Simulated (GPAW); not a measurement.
Runs of GPAW 26.7.0 on Al2O3. It takes space group R-3 (No. 148, trigonal). Conventional cell: a = 4.798 Å, b = 4.798 Å, c = 13.388 Å, α = 90.00°, β = 90.00°, γ = 120.00°. Around Al (site symmetry 3) lie 6 O at 1.83 to 2.00 Å. Al (site symmetry -3) is surrounded by 6 O at 1.92 Å. Al (site symmetry -3) is surrounded by 6 O at 1.91 Å. O (site symmetry 1) is surrounded by 4 Al at 1.83 to 2.00 Å. Measurements of this composition are mostly on another form, of space group No. 167.

| task | level | potentials or basis | k mesh | band path | band points | gap on the mesh (eV) | pressure (GPa) | V0 of scaled cells (Å³/atom) | B0 (GPa) | largest force (eV/Å) |
| --- | --- | --- | --- | --- | --- | --- | --- | --- | --- | --- |
| band structure | PBEsol | PAW data sets generated in the run's folder for this functional, pw | 5 × 5 × 5 | GLB1,BZGX,QFP1Z,LP | 100 | 5.97 | (b) | - | - | 0.25 |
| single point | TB-mBJ | GPAW PAW data sets for LDA (gpaw-data 1.2.1), pw | 6 × 6 × 6 | - | - | 8.16 | - | - | - | - |
| single point | PBE | GPAW PAW data sets (gpaw-data 1.2.1), pw | 7 × 7 × 7 | - | - | 6.09 | 10.4 | - | - | (a) |
| equation of state | PBEsol | PAW data sets generated in the run's folder for this functional, pw | 5 × 5 × 5 | - | - | - | - | 9.10 | 227 | - |
| equation of state | LDA | the program's PAW data sets (release 1.2.1) made for this functional, pw | 5 × 5 × 5 | - | - | - | - | 8.85 | (c) | - |

Alike in all rows: no spin polarisation; cell as given; cutoff (eV) 800; smearing fermi-dirac 0.05 eV.

Problem. Estimate the missing entries.

Solution. (a) 0.34; (b) 5.3; (c) 244.

Caveats: the cell was scaled at fixed shape and fractional positions, which overstates the stiffness of a crystal with free parameters, most of all of layers and chains (some runs); a model potential gives levels but no total energy (some runs); the PAW data sets were made with another functional, which shifts forces and pressure a little (some runs); an odd mesh through Γ misses points on the zone boundary, where band edges often lie (some runs).

Wall time of the runs with 10 atoms in the input: PBE single point, 7.2 min; PBEsol band structure, 12 min; LDA equation of state, 18 min; PBEsol equation of state, 19 min; TB-mBJ single point, 29 min. They ran on one thread of Intel Xeon at 2.7 GHz. The times give a sense of scale, and aren't a controlled comparison. The hosts were shared with other jobs.
